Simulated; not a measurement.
Runs of the program on MnRh. Symmetry: Pm-3m, No. 221, cubic system. Conventional cell: a = 3.044 Å, b = 3.044 Å, c = 3.044 Å, α = 90.00°, β = 90.00°, γ = 90.00°. Rh (site symmetry m-3m) has 8 Mn at 2.64 Å as nearest neighbours. Around Mn (site symmetry m-3m) lie 8 Rh at 2.64 Å.

```tsv
task	level	potentials or basis	spin	k mesh	cutoff (eV)	basis error allowed	pressure (GPa)	moment (μB)
band structure	PBEsol	all-electron LAPW, scalar-relativistic	collinear, ferromagnetic start	9 × 9 × 9	277	0.001 eV/atom	-10.2	4.08
band structure	PBEsol	all-electron LAPW, inner shells corrected to Dirac's equation	collinear, ferromagnetic start	9 × 9 × 9	277	0.001 eV/atom	-10.2	4.08
band structure	LDA	all-electron LAPW, scalar-relativistic	collinear, ferromagnetic start	9 × 9 × 9	277	0.001 eV/atom	(a)	4.06
band structure	PBEsol	all-electron LAPW, non-relativistic	collinear, ferromagnetic start	9 × 9 × 9	277	0.001 eV/atom	-4.2	4.10
band structure	PBEsol	all-electron PAW datasets made for the crystal	collinear, ferromagnetic start	9 × 9 × 9	280	-	-10.2	4.08
band structure	PBEsol	all-electron LAPW, scalar-relativistic	collinear, ferromagnetic start	7 × 7 × 7	277	0.001 eV/atom	-10.2	4.07
band structure	PBEsol	all-electron LAPW, relativistic spinors	non-collinear, ferromagnetic start, SOC	7 × 7 × 7	277	0.001 eV/atom	-10.2	4.06
```

Alike in all rows: cell as given; smearing fermi-dirac 0.05 eV.

Problem. Estimate the missing entries.

Solution. (a) -16.5.

Caveats: the k mesh is thin for a metal, which can move the energy by tens of meV per atom (some runs); relativity is left out, which matters for the heavier elements (some runs); the magnetic state may not be the lowest (some runs).

Not every run made on this cell is shown here.

Wall times with 2 atoms in the input: LDA band structure, 5.6 s on 2 threads of AMD EPYC 9R45 (Zen 5); PBEsol band structure (5 runs), 13 to 16 s each on 2 threads of Arm Neoverse V2; PBEsol band structure with spin-orbit coupling, 1.9 min on 2 threads of Arm Neoverse V2. Launch command: `dft run input.yaml --threads 2 --pin off --max-ram 6144MiB --backend cpu --events-out ev --progress --plain --runs-dir out`. The times give a sense of scale, and aren't a controlled comparison. The hosts were shared with other jobs. The program was a development build.
